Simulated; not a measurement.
Crystal: VS2.

```xyz
3
Lattice="3.2697 0.0000 0.0000 -1.6348 2.8316 0.0000 0.0000 0.0000 5.9331" Properties=species:S:1:pos:R:3 pbc="T T T"
V     0.0000    0.0000    0.0000
S     0.0000    1.8877    1.4202
S     1.6348    0.9439    4.5128
```

The cell is a database's computed one.

| Quantity | Value |
| --- | --- |
| Program | unnamed code |
| Task | relaxation of cell and atoms |
| Functional | RPBE |
| Dispersion | D4 |
| Potentials or basis | built-in PAW |
| Cutoff | 420 eV (not typed: the program's choice for these potentials) |
| k mesh | 9 × 9 × 5 |
| Occupations | fermi-dirac, width 0.05 eV |
| Spin | collinear spin, ferromagnetic start |
| Starting moments | [2.0, 0.0, 0.0] μB |

At the start: volume 18.31 Å³/atom.

Q: How do energy, volume and symmetry change on relaxing?

A: It ends after 7 steps and the volume is 15.62 Å³/atom (-14.7 %); space group P-3m1 (No. 164, to 0.05 Å); moment 0.00 μB per cell.

Step by step:
| step | energy change (eV) | largest force (eV/Å) | volume (Å³) |
| --- | --- | --- | --- |
| 1 | 0.0000 | 0.1643 | 54.93 |
| 2 | -0.1265 | 0.5859 | 47.43 |
| 3 | -0.1489 | 0.2685 | 46.73 |
| 4 | -0.1553 | 0.0046 | 47.00 |
| 5 | -0.1554 | 0.0076 | 46.78 |
| 6 | -0.1554 | 0.0000 | 46.87 |
| 7 | -0.1534 | 0.0007 | 46.87 |

Final structure:
```cif
data_structure
_symmetry_space_group_name_H-M 'P 1'
_symmetry_Int_Tables_number 1
_cell_length_a 3.1333
_cell_length_b 3.1333
_cell_length_c 5.5124
_cell_angle_alpha 90.000
_cell_angle_beta 90.000
_cell_angle_gamma 120.000
_cell_volume 46.87
loop_
_atom_site_label
_atom_site_type_symbol
_atom_site_fract_x
_atom_site_fract_y
_atom_site_fract_z
_atom_site_occupancy
V1 V 0.00000 0.00000 0.00000 1
S1 S 0.33333 0.66667 0.26582 1
S2 S 0.66667 0.33333 0.73418 1
```

Caveat: the plane-wave basis is chosen anew once the cell has moved, so the energies of steps on either side of that aren't comparable; the PAW data sets come from PBE, with cores solved anew for the run's functional, which leaves a small shift of forces and pressure; the starting moments weren't kept.

Cost: the RPBE+D4 cell relaxation behind this (3 atoms in its input) took 13 s (wall time) on 2 threads of AMD EPYC 9R14 (Zen 4), with a peak memory of 0.5 GiB. Launch command: `dft run input.yaml --threads 2 --pin off --max-ram 5632MiB --backend cpu --events-out ev --progress --plain --runs-dir out`. The host was shared, and the program was a development build.
